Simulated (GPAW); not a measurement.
# TiNi (Pm-3m) in GPAW: a series of runs, part 2 of 2

GPAW 26.7.0. The steps go on from the part before.

### Step 3. Band structure, LDA, collinear spin, ferromagnetic start

Input file run.py:

```python
from ase import Atoms
from ase.dft.bandgap import bandgap
from ase.io import write
from ase.units import GPa
from gpaw import GPAW, PW

atoms = Atoms(['Ni', 'Ti'],
              cell=[[2.98806613, 0.0, 0.0],
                    [0.0, 2.98806613, 0.0],
                    [0.0, 0.0, 2.98806613]],
              scaled_positions=[[0.0, 0.0, 0.0],
                                [0.5, 0.5, 0.5]],
              pbc=True)
atoms.set_initial_magnetic_moments([1.0, 1.0])

calc = GPAW(mode=PW(600),
            xc='LDA',
            kpts={'size': (9, 9, 9), 'gamma': True},
            occupations={'name': 'fermi-dirac', 'width': 0.05},
            nbands=27,
            convergence={'density': 1e-05, 'energy': 1e-05},
            maxiter=150,
            txt='gpaw.txt')
atoms.calc = calc
energy = atoms.get_potential_energy()
forces = atoms.get_forces()
stress = atoms.get_stress()
calc.write('gs.gpw')
write('result.traj', atoms)
print(f'Energy: {energy:.6f} eV')
print('Forces (eV/A):')
print(forces.round(4))
print('Stress (GPa):', (stress / GPa).round(3))
print('Moments:', calc.get_magnetic_moments().round(3))
print('Fermi level:', round(calc.get_fermi_level(), 4), 'eV')
print(f'Gap: {bandgap(calc)[0]:.4f} eV, direct: {bandgap(calc, direct=True)[0]:.4f} eV')

path = atoms.cell.bandpath('GXMGRX,MR', npoints=60, eps=1e-4)
bs_calc = calc.fixed_density(kpts=path, symmetry='off', nbands=38,
                             convergence={'bands': 'CBM+6.0', 'eigenstates': 1e-6}, txt='bands.txt')
bs = bs_calc.band_structure()
bs.write('bs.json')
print(f'Gap on the path: {bandgap(bs_calc)[0]:.4f} eV')
```

Potentials or basis: the program's PAW data sets (release 1.2.1) made for this functional, pw.

Launch:

```console
> OMP_NUM_THREADS=1 python run.py
```

gpaw.txt:

```text
__  _  _
 | _ |_)|_||  |
 |__||  | ||/\| - 26.7.0

Input parameters:
  mode=PW(ecut=600.0),
  convergence={'density': 1e-05, 'energy': 1e-05},
  kpts=MonkhorstPack(size=(9, 9, 9), gamma=True),
  maxiter=150,
  nbands=27,
  occupations=Occupations(name='fermi-dirac', width=0.05),
  xc=XC(name='LDA')

Diagonalizing LCAO Hamiltonian
Converting LCAO to pw mode
   .------.
  /|      |
 * |      |
 | |  Ti  |
 | .------.
 |/      /
 Ni-----*

Atoms  # Å, Bohr magnetons
|   | symbol |        x |        y |        z |    initial magnetic moments |
|---|--------|----------|----------|----------|-----------------------------|
| 0 |     Ni | 0.000000 | 0.000000 | 0.000000 | ( 0.0000,  0.0000,  1.0000) |
| 1 |     Ti | 1.494033 | 1.494033 | 1.494033 | ( 0.0000,  0.0000,  1.0000) |

Unit cell  # Å
| periodic |        x |        y |        z |  lengths |    angles |
|----------|----------|----------|----------|----------|-----------|
|      yes | 2.988066 | 0.000000 | 0.000000 | 2.988066 | 90.000000 |
|      yes | 0.000000 | 2.988066 | 0.000000 | 2.988066 | 90.000000 |
|      yes | 0.000000 | 0.000000 | 2.988066 | 2.988066 | 90.000000 |

Number of symmetries: 48
Symmetry operations  # r_c * U_cc + t_c -> r_c
|    | kind |            matrix            |
|----|------|------------------------------|
|  0 |  E   |  1, 0, 0,  0, 1, 0,  0, 0, 1 |
|  1 |  σ   |  1, 0, 0,  0, 1, 0,  0, 0,-1 |
|  2 |  σ   |  1, 0, 0,  0, 0, 1,  0, 1, 0 |
|  3 |  C4  |  1, 0, 0,  0, 0, 1,  0,-1, 0 |
|  4 |  C4  |  1, 0, 0,  0, 0,-1,  0, 1, 0 |
|  5 |  σ   |  1, 0, 0,  0, 0,-1,  0,-1, 0 |
|  6 |  σ   |  1, 0, 0,  0,-1, 0,  0, 0, 1 |
|  7 |  C2  |  1, 0, 0,  0,-1, 0,  0, 0,-1 |
|  8 |  σ   |  0, 1, 0,  1, 0, 0,  0, 0, 1 |
|  9 |  C2  |  0, 1, 0,  1, 0, 0,  0, 0,-1 |
| 10 |  C3  |  0, 1, 0,  0, 0, 1,  1, 0, 0 |
| 11 |  S6  |  0, 1, 0,  0, 0, 1, -1, 0, 0 |
| 12 |  S6  |  0, 1, 0,  0, 0,-1,  1, 0, 0 |
| 13 |  C3  |  0, 1, 0,  0, 0,-1, -1, 0, 0 |
| 14 |  C4  |  0, 1, 0, -1, 0, 0,  0, 0, 1 |
| 15 |  S4  |  0, 1, 0, -1, 0, 0,  0, 0,-1 |
| 16 |  C3  |  0, 0, 1,  1, 0, 0,  0, 1, 0 |
| 17 |  S6  |  0, 0, 1,  1, 0, 0,  0,-1, 0 |
| 18 |  σ   |  0, 0, 1,  0, 1, 0,  1, 0, 0 |
| 19 |  C4  |  0, 0, 1,  0, 1, 0, -1, 0, 0 |
| 20 |  C2  |  0, 0, 1,  0,-1, 0,  1, 0, 0 |
| 21 |  S4  |  0, 0, 1,  0,-1, 0, -1, 0, 0 |
| 22 |  S6  |  0, 0, 1, -1, 0, 0,  0, 1, 0 |
| 23 |  C3  |  0, 0, 1, -1, 0, 0,  0,-1, 0 |
| 24 |  S6  |  0, 0,-1,  1, 0, 0,  0, 1, 0 |
| 25 |  C3  |  0, 0,-1,  1, 0, 0,  0,-1, 0 |
| 26 |  C4  |  0, 0,-1,  0, 1, 0,  1, 0, 0 |
| 27 |  σ   |  0, 0,-1,  0, 1, 0, -1, 0, 0 |
| 28 |  S4  |  0, 0,-1,  0,-1, 0,  1, 0, 0 |
| 29 |  C2  |  0, 0,-1,  0,-1, 0, -1, 0, 0 |
| 30 |  C3  |  0, 0,-1, -1, 0, 0,  0, 1, 0 |
| 31 |  S6  |  0, 0,-1, -1, 0, 0,  0,-1, 0 |
| 32 |  C4  |  0,-1, 0,  1, 0, 0,  0, 0, 1 |
| 33 |  S4  |  0,-1, 0,  1, 0, 0,  0, 0,-1 |
| 34 |  S6  |  0,-1, 0,  0, 0, 1,  1, 0, 0 |
| 35 |  C3  |  0,-1, 0,  0, 0, 1, -1, 0, 0 |
| 36 |  C3  |  0,-1, 0,  0, 0,-1,  1, 0, 0 |
| 37 |  S6  |  0,-1, 0,  0, 0,-1, -1, 0, 0 |
| 38 |  σ   |  0,-1, 0, -1, 0, 0,  0, 0, 1 |
| 39 |  C2  |  0,-1, 0, -1, 0, 0,  0, 0,-1 |
| 40 |  σ   | -1, 0, 0,  0, 1, 0,  0, 0, 1 |
| 41 |  C2  | -1, 0, 0,  0, 1, 0,  0, 0,-1 |
| 42 |  C2  | -1, 0, 0,  0, 0, 1,  0, 1, 0 |
| 43 |  S4  | -1, 0, 0,  0, 0, 1,  0,-1, 0 |
| 44 |  S4  | -1, 0, 0,  0, 0,-1,  0, 1, 0 |
| 45 |  C2  | -1, 0, 0,  0, 0,-1,  0,-1, 0 |
| 46 |  C2  | -1, 0, 0,  0,-1, 0,  0, 0, 1 |
| 47 |  i   | -1, 0, 0,  0,-1, 0,  0, 0,-1 |

BZ-sampling:
  Number of BZ points: 729
  Number of IBZ points: 35

  Monkhorst-Pack size: [9, 9, 9]
  Monkhorst-Pack shift: [0, 0, 0]

K-points  # in reciprocal-cell coordinates
|     |                                coordinates |     weight |
|-----|--------------------------------------------|------------|
|   0 | (  0.00000000,   0.00000000,   0.00000000) | 0.00137174 |
|   1 | (  0.11111111,   0.00000000,   0.00000000) | 0.00823045 |
|   2 | (  0.11111111,   0.11111111,   0.00000000) | 0.01646091 |
|   3 | (  0.11111111,   0.11111111,   0.11111111) | 0.01097394 |
|   4 | (  0.22222222,   0.00000000,   0.00000000) | 0.00823045 |
|   5 | (  0.22222222,   0.11111111,   0.00000000) | 0.03292181 |
|   6 | (  0.22222222,   0.11111111,   0.11111111) | 0.03292181 |
|   7 | (  0.22222222,   0.22222222,   0.00000000) | 0.01646091 |
|   8 | (  0.22222222,   0.22222222,   0.11111111) | 0.03292181 |
|   9 | (  0.22222222,   0.22222222,   0.22222222) | 0.01097394 |
| ... |                                            |            |
|  34 | (  0.44444444,   0.44444444,   0.44444444) | 0.01097394 |

Plane wave coefficients: 905
Cutoff: 600.0 eV

Spin-components: 2 (collinear spins)
Bands:           27
Projectors:      12
Spin-degeneracy: 1
Datatype:        complex128

Parallelization:
  kpt:    1
  domain: 1
  band:   1

Density:
  Valence electrons: 28.0
  Components: 2
  Grid points: [18 18 18]
  Charge: 0.0  # |e|

Potential:
  Grid points: [18 18 18]

species:
  Ni:
    name:    Nickel
    Z:       28.0
    valence: 16
    core:    12
    charge:  0.0  # [|e|]
    compensation charges:
      type: gauss
      rc: 0.36  # [Å]
      lmax: 2
    cutoffs:
      filter: 2.14  # [Å]
      core: 1.98  # [Å]
    projectors
    | kind |    occ | energy [eV] | rcut [Å] |
    |------|--------|-------------|----------|
    |   4s |  2.000 |      -5.858 |    1.164 |
    |   3p |  6.000 |     -71.266 |    1.207 |
    |   4p |  0.000 |      -1.338 |    1.207 |
    |   3d |  8.000 |      -9.141 |    1.138 |
    |    s |        |      21.353 |    1.164 |
    |    d |        |      18.071 |    1.138 |

    Using partial waves for Ni as LCAO basis

  Ti:
    name:    Titanium
    Z:       22.0
    valence: 12
    core:    10
    charge:  0.0  # [|e|]
    compensation charges:
      type: gauss
      rc: 0.38  # [Å]
      lmax: 2
    cutoffs:
      filter: 2.23  # [Å]
      core: 1.02  # [Å]
    projectors
    | kind |    occ | energy [eV] | rcut [Å] |
    |------|--------|-------------|----------|
    |   3s |  2.000 |     -62.257 |    1.270 |
    |   4s |  2.000 |      -4.593 |    1.270 |
    |   3p |  6.000 |     -38.791 |    1.058 |
    |   4p |  0.000 |      -1.536 |    1.058 |
    |   3d |  2.000 |      -4.463 |    1.058 |
    |    d |        |      22.748 |    1.058 |

    Using partial waves for Ti as LCAO basis

Reference energy: -64474.544929  # eV

eigensolver:
  PPCG
  Converge bands: occupied
  niter=2

density mixing:
  MSR1-Mixer
  Pratt-step length: 0.05
  Maximum mixing coefficient: 0.75
  Old densities: 10
  SVD Regularization: 0.005
  Good broyden scale: 1.0
  Trust region scale: 1.0
  Backstep threshold: 4.0
  History deletion threshold: 6.0
  Fourier metric: weight=20.0, sigma=0.015

occupation numbers:
  Fermi-Dirac:
    width: 0.0500  # eV

poisson solver:
  ecut: 4800.0  # eV

xc functional:
  name: None

convergence criteria:
- Maximum integral of absolute [dens]ity change: 1e-05 electrons / valence electron
- Maximum [total energy] change in last 3 cyles: 1e-05 eV / valence electron
- Maximum integral of absolute [eigenst]ate change: 4e-08 eV^2 / valence electron
maximum number of iterations: 150

SCF iterations
|iter     | |      energy | eigst |  dens |  magmom |
|---------|-|-------------|-------|-------|---------|
|iter:   1| |  -17.549112 | +0.04 |       |  +2.0041|
|iter:   2| |  -16.901402 | -2.33 | -0.91 |  +1.9283|
|iter:   3| |  -16.516114 | -2.37 | -1.03 |  +1.6726|
|iter:   4| |  -16.580301 | -2.91 | -1.31 |  +1.3357|
|iter:   5| |  -16.599564 | -3.40 | -1.42 |  +1.0486|
|iter:   6| |  -16.632547 | -3.35 | -1.69 |  +0.6242|
|iter:   7| |  -16.638254 | -4.16 | -1.99 |  +0.3780|
|iter:   8| |  -16.640442 | -4.55 | -2.18 |  +0.1533|
|iter:   9| |  -16.641116 | -4.78 | -2.56 |  +0.0789|
|iter:  10| |  -16.641181 | -5.91 | -2.88 |  +0.0348|
|iter:  11| |  -16.641215c| -6.58 | -3.33 |  +0.0048|
|iter:  12| |  -16.641217c| -7.50c| -3.76 |  -0.0015|
|iter:  13| |  -16.641217c| -8.15c| -4.50 |  -0.0003|
|iter:  14| |  -16.641217c| -8.46c| -5.20c|  -0.0000|

Converged in 14 steps
Energy contributions relative to reference atoms: (reference = -64474.544929)

Energy contributions:
  Kinetic:           8.431858
  Coulomb:          -7.333407
  Zero:              0.121150
  External:          0.000000
  Xc:              -17.846315
  Entropy:          -0.029006
  Spinorbit:         0.000000
  ----------------------------
  Free energy:     -16.655720
  Extrapolated:    -16.641217

dipole moment: (-6.188199, -6.188199, -6.188199)  # |e|*Ang

Total magnetic moment: (0.000000, 0.000000, -0.000036)

Local magnetic moments
|        x |        y |         z |
|----------|----------|-----------|
| 0.000000 | 0.000000 | -0.000010 |  # Ni   0
| 0.000000 | 0.000000 | -0.000013 |  # Ti   1

Fermi level: 9.049
Eigenvalues  # (at kpt = [0.000, 0.000, 0.000])
| band index |      eig [eV] | occ [0-1] |      eig [eV] | occ [0-1] |
|------------|---------------|-----------|---------------|-----------|
|          0 |       -54.540 |     1.000 |       -54.540 |     1.000 |
|        ... |               |           |               |           |
|          5 |       -23.931 |     1.000 |       -23.931 |     1.000 |
|          6 |       -23.931 |     1.000 |       -23.931 |     1.000 |
|          7 |         1.202 |     1.000 |         1.202 |     1.000 |
|          8 |         5.097 |     1.000 |         5.097 |     1.000 |
|          9 |         5.097 |     1.000 |         5.097 |     1.000 |
|         10 |         7.013 |     1.000 |         7.012 |     1.000 |
[... 8 lines left out ...]
|         19 |        17.642 |     0.000 |        17.642 |     0.000 |
|         20 |        17.642 |     0.000 |        17.642 |     0.000 |
|        ... |               |           |               |           |
|         26 |        30.190 |     0.000 |        30.190 |     0.000 |

No gap
No difference between direct/indirect transitions

Forces  # eV/Ang
|       x |       y |       z |
|---------|---------|---------|
| 0.00000 | 0.00000 | 0.00000 |  # Ni   0
| 0.00000 | 0.00000 | 0.00000 |  # Ti   1

Stress tensor  # eV/Ang^3
|        x |        y |        z |
|----------|----------|----------|
| 0.052934 | 0.000000 | 0.000000 |
| 0.000000 | 0.052934 | 0.000000 |
| 0.000000 | 0.000000 | 0.052934 |

# Writing to gs.gpw (mode='')
```

Results:

- Free energy: -16.6557 eV
- Pressure: -8.5 GPa
- Band gap along the path: none (metal or under the smearing width)
- Net moment: 0.00 μB per cell

Levels at the corners of the path, in eV from the Fermi level:
Spin up:
```
point  band 10  band 11  band 12  band 13  band 14  band 15  band 16  band 17  band 18  band 19
    Γ    -3.95    -2.04    -2.04    -2.04     0.44     0.44     2.61     2.61     2.61     8.59
    X    -2.82    -2.14    -2.14    -1.72    -0.77    -0.64     0.60     0.60     2.22     3.79
    M    -2.81    -2.81    -1.33    -0.78     0.47     0.47     0.92     2.33     2.33     3.04
    Γ    -3.95    -2.04    -2.04    -2.04     0.44     0.44     2.61     2.61     2.61     8.59
    R    -2.87    -2.20    -2.20    -2.20    -1.30    -1.30     3.12     3.12     5.98     8.13
    X    -2.82    -2.14    -2.14    -1.72    -0.77    -0.64     0.60     0.60     2.22     3.79
    M    -2.81    -2.81    -1.33    -0.78     0.47     0.47     0.92     2.33     2.33     3.04
    R    -2.87    -2.20    -2.20    -2.20    -1.30    -1.30     3.12     3.12     5.98     8.13
```
Spin down:
| point | band 11 | band 12 | band 13 | band 14 | band 15 | band 16 | band 17 | band 18 |
| --- | --- | --- | --- | --- | --- | --- | --- | --- |
| Γ | -2.04 | -2.04 | -2.04 | 0.44 | 0.44 | 2.61 | 2.61 | 2.61 |
| X | -2.14 | -2.14 | -1.72 | -0.77 | -0.64 | 0.60 | 0.60 | 2.22 |
| M | -2.81 | -1.33 | -0.78 | 0.47 | 0.47 | 0.92 | 2.33 | 2.33 |
| Γ | -2.04 | -2.04 | -2.04 | 0.44 | 0.44 | 2.61 | 2.61 | 2.61 |
| R | -2.20 | -2.20 | -2.20 | -1.30 | -1.30 | 3.12 | 3.12 | 5.98 |
| X | -2.14 | -2.14 | -1.72 | -0.77 | -0.64 | 0.60 | 0.60 | 2.22 |
| M | -2.81 | -1.33 | -0.78 | 0.47 | 0.47 | 0.92 | 2.33 | 2.33 |
| R | -2.20 | -2.20 | -2.20 | -1.30 | -1.30 | 3.12 | 3.12 | 5.98 |

Caveat: the stock nickel data set gives pressures a few GPa off other programs.

### Step 4. Band structure, PBEsol, collinear spin, ferromagnetic start

run.py: that of step 3 with these lines changed.

```diff
@@ -1,14 +1,10 @@
-from ase import Atoms
 from ase.dft.bandgap import bandgap
-from ase.io import write
-from ase.units import GPa
-from gpaw import GPAW, PW
+from ase.io import read, write
+from ase.units import Bohr, GPa
+from gpaw import GPAW, PW, setup_paths
+from gpaw.elf import elf_from_dft_calculation
 
-atoms = Atoms(['Ni', 'Ti'],
-              cell=[[2.98806613, 0.0, 0.0],
-                    [0.0, 2.98806613, 0.0],
-                    [0.0, 0.0, 2.98806613]],
-              scaled_positions=[[0.0, 0.0, 0.0],
-                                [0.5, 0.5, 0.5]],
-              pbc=True)
+setup_paths.insert(0, '.')
+
+atoms = read('POSCAR')
 atoms.set_initial_magnetic_moments([1.0, 1.0])
@@ -16,3 +12,3 @@
 calc = GPAW(mode=PW(600),
-            xc='LDA',
+            xc='PBEsol',
             kpts={'size': (9, 9, 9), 'gamma': True},
@@ -37,2 +33,8 @@
 
+# fields on the real-space grid
+write('density.cube', atoms, data=calc.get_pseudo_density() * Bohr**3)
+write('potential.cube', atoms, data=calc.get_electrostatic_potential())
+write('spin.cube', atoms, data=(calc.get_pseudo_density(spin=0) - calc.get_pseudo_density(spin=1)) * Bohr**3)
+write('elf.cube', atoms, data=elf_from_dft_calculation(calc).data)
+
 path = atoms.cell.bandpath('GXMGRX,MR', npoints=60, eps=1e-4)
```

Input file POSCAR:

```
TiNi
1.0
    2.9880661300      0.0000000000      0.0000000000
    0.0000000000      2.9880661300      0.0000000000
    0.0000000000      0.0000000000      2.9880661300
Ni Ti
1 1
Direct
    0.0000000000      0.0000000000      0.0000000000
    0.5000000000      0.5000000000      0.5000000000
```

Potentials or basis: PAW data sets generated in the run's folder for this functional, pw.

Launch:

```console
> gpaw-setup -f PBEsol Ni Ti
> OMP_NUM_THREADS=1 python run.py
```

gpaw.txt:

```text
__  _  _
 | _ |_)|_||  |
 |__||  | ||/\| - 26.7.0

Input parameters:
  mode=PW(ecut=600.0),
  convergence={'density': 1e-05, 'energy': 1e-05},
  kpts=MonkhorstPack(size=(9, 9, 9), gamma=True),
  maxiter=150,
  nbands=27,
  occupations=Occupations(name='fermi-dirac', width=0.05),
  xc=XC(name='PBEsol')

Diagonalizing LCAO Hamiltonian
Converting LCAO to pw mode
   .------.
  /|      |
 * |      |
 | |  Ti  |
 | .------.
 |/      /
 Ni-----*

Atoms  # Å, Bohr magnetons
|   | symbol |        x |        y |        z |    initial magnetic moments |
|---|--------|----------|----------|----------|-----------------------------|
| 0 |     Ni | 0.000000 | 0.000000 | 0.000000 | ( 0.0000,  0.0000,  1.0000) |
| 1 |     Ti | 1.494033 | 1.494033 | 1.494033 | ( 0.0000,  0.0000,  1.0000) |

[... 224 lines left out ...]
  Extrapolated:    -15.865343

dipole moment: (-6.172077, -6.172077, -6.172077)  # |e|*Ang

Total magnetic moment: (0.000000, 0.000000, 0.000266)

Local magnetic moments
|        x |        y |        z |
|----------|----------|----------|
| 0.000000 | 0.000000 | 0.000107 |  # Ni   0
| 0.000000 | 0.000000 | 0.000096 |  # Ti   1

Fermi level: 9.266
Eigenvalues  # (at kpt = [0.000, 0.000, 0.000])
| band index |      eig [eV] | occ [0-1] |      eig [eV] | occ [0-1] |
|------------|---------------|-----------|---------------|-----------|
|          0 |       -54.562 |     1.000 |       -54.562 |     1.000 |
|        ... |               |           |               |           |
|          5 |       -23.862 |     1.000 |       -23.862 |     1.000 |
|          6 |       -23.862 |     1.000 |       -23.862 |     1.000 |
|          7 |         1.358 |     1.000 |         1.358 |     1.000 |
|          8 |         5.311 |     1.000 |         5.311 |     1.000 |
|          9 |         5.311 |     1.000 |         5.311 |     1.000 |
|         10 |         7.245 |     1.000 |         7.246 |     1.000 |
[... 8 lines left out ...]
|         19 |        17.839 |     0.000 |        17.839 |     0.000 |
|         20 |        17.839 |     0.000 |        17.839 |     0.000 |
|        ... |               |           |               |           |
|         26 |        30.315 |     0.000 |        30.315 |     0.000 |

No gap
No difference between direct/indirect transitions

Forces  # eV/Ang
|        x |        y |        z |
|----------|----------|----------|
|  0.00000 | -0.00000 |  0.00000 |  # Ni   0
| -0.00000 | -0.00000 | -0.00000 |  # Ti   1

Stress tensor  # eV/Ang^3
|        x |        y |        z |
|----------|----------|----------|
| 0.016096 | 0.000000 | 0.000000 |
| 0.000000 | 0.016096 | 0.000000 |
| 0.000000 | 0.000000 | 0.016096 |

# Writing to gs.gpw (mode='')
```

stdout:

```text
Energy: -15.865343 eV
Forces (eV/A):
[[ 0. -0.  0.]
 [-0. -0. -0.]]
Stress (GPa): [2.579 2.579 2.579 0.    0.    0.   ]
Moments: [0. 0.]
Fermi level: 9.2658 eV
Gap: 0.0000 eV, direct: 0.0000 eV
Gap on the path: 0.0000 eV
```

What came out:

- Free energy: -15.8797 eV
- Pressure: -2.6 GPa
- Band gap along the path: none (metal or under the smearing width)
- Net moment: 0.00 μB per cell

Levels at the corners of the path, in eV from the Fermi level:
Spin up:
```tsv
point	band 12	band 13	band 14	band 15	band 16	band 17
Γ	-2.02	-2.02	0.46	0.46	2.63	2.63
X	-2.13	-1.71	-0.76	-0.63	0.62	0.62
M	-1.32	-0.76	0.39	0.39	0.94	2.34
Γ	-2.02	-2.02	0.46	0.46	2.63	2.63
R	-2.21	-2.21	-1.29	-1.29	3.15	3.15
X	-2.13	-1.71	-0.76	-0.63	0.62	0.62
M	-1.32	-0.76	0.39	0.39	0.94	2.34
R	-2.21	-2.21	-1.29	-1.29	3.15	3.15
```
Spin down:
| point | band 11 | band 12 | band 13 | band 14 | band 15 | band 16 | band 17 | band 18 |
| --- | --- | --- | --- | --- | --- | --- | --- | --- |
| Γ | -2.02 | -2.02 | -2.02 | 0.46 | 0.46 | 2.63 | 2.63 | 2.63 |
| X | -2.13 | -2.13 | -1.71 | -0.76 | -0.63 | 0.62 | 0.62 | 2.25 |
| M | -2.80 | -1.31 | -0.76 | 0.39 | 0.39 | 0.94 | 2.34 | 2.34 |
| Γ | -2.02 | -2.02 | -2.02 | 0.46 | 0.46 | 2.63 | 2.63 | 2.63 |
| R | -2.21 | -2.21 | -2.21 | -1.29 | -1.29 | 3.15 | 3.15 | 6.07 |
| X | -2.13 | -2.13 | -1.71 | -0.76 | -0.63 | 0.62 | 0.62 | 2.25 |
| M | -2.80 | -1.31 | -0.76 | 0.39 | 0.39 | 0.94 | 2.34 | 2.34 |
| R | -2.21 | -2.21 | -2.21 | -1.29 | -1.29 | 3.15 | 3.15 | 6.07 |

Caveat: the stock nickel data set gives pressures a few GPa off other programs.

### Step 5. The runs side by side

| level | potentials or basis | band points | pressure (GPa) | moment (μB) |
| --- | --- | --- | --- | --- |
| PBE | GPAW PAW data sets (gpaw-data 1.2.1), pw | 100 | 4.0 | 0.00 |
| LDA | the program's PAW data sets (release 1.2.1) made for this functional, pw | 60 | -8.5 | 0.00 |
| PBEsol | PAW data sets generated in the run's folder for this functional, pw | 60 | -2.6 | 0.00 |

Alike in all rows: task band structure; spin collinear, ferromagnetic start; cell as given; k mesh 9 × 9 × 9; cutoff (eV) 600; smearing fermi-dirac 0.05 eV.

Caveats: the stock nickel data set gives pressures a few GPa off other programs.

Total energies depend on the potentials used, so only differences within one code and one set of settings carry meaning.
